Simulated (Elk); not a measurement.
Runs of Elk 11.2.3 (patched build) on BAs. It takes space group F-43m (No. 216, cubic). The conventional cell has a = 4.777 Å, b = 4.777 Å, c = 4.777 Å, α = 90.00°, β = 90.00°, γ = 90.00°. Around As (site symmetry -43m) lie 4 B at 2.07 Å. B (site symmetry -43m) has 4 As at 2.07 Å as nearest neighbours. 

```csv
task,level,potentials or basis,tasks,muffin-tin radii,gmaxvr,lmaxapw,nxlo,rgkmax,gap on the mesh (eV),V0 of scaled cells (Å³/atom),B0 (GPa)
single point,PBE,APW+lo converged,"[0, 33, 43, 53]","B 1.56, As 2.08 bohr",20,10,2,10,1.19,-,-
band structure,PBEsol,APW+lo,"[0, 21]","B 1.56, As 2.08 bohr",14,9,-,8,1.09,-,-
band structure,TB-mBJ,APW+lo,"[0, 21]","B 1.56, As 2.08 bohr",14,9,-,8,1.75,-,-
equation of state,PBE,APW+lo converged,-,"B 1.56, As 2.08 bohr",20,10,2,10,-,(a),131
single point,PBEsol,APW+lo converged,"[0, 33, 43, 53]","As 2.08, B 1.56 bohr",20,10,2,10,1.09,-,-
equation of state,LDA,APW+lo converged,-,"As 2.08, B 1.56 bohr",20,10,2,10,-,(b),(c)
equation of state,PBEsol,APW+lo converged,-,"As 2.08, B 1.56 bohr",20,10,2,10,-,13.55,140
```

Alike in all rows: no spin polarisation; cell as given; k mesh 10 × 10 × 10; smearing fermi-dirac 0.05 eV.

Estimate the missing entries.

(a) 13.90; (b) 13.25; (c) 147.

Caveats: this is a model potential without an energy functional, so only levels have meaning (some runs).

A k mesh can miss the band edges, and the runs leave out spin-orbit coupling on As.

Not every run made on this cell is shown here.

Wall-clock times with 2 atoms in the input: PBEsol band structure, 36 s on 4 threads; TB-mBJ band structure, 93 s on 2 threads; LDA equation of state, 9.6 min on 4 threads; PBE single point (2 runs), 2.8 to 19 min each on 4 threads; PBEsol single point (2 runs), 3.5 to 25 min each on 4 threads. They ran on various Arm Neoverse and Intel Xeon processors. The times give a sense of scale, and aren't a controlled comparison. The hosts were shared with other jobs.
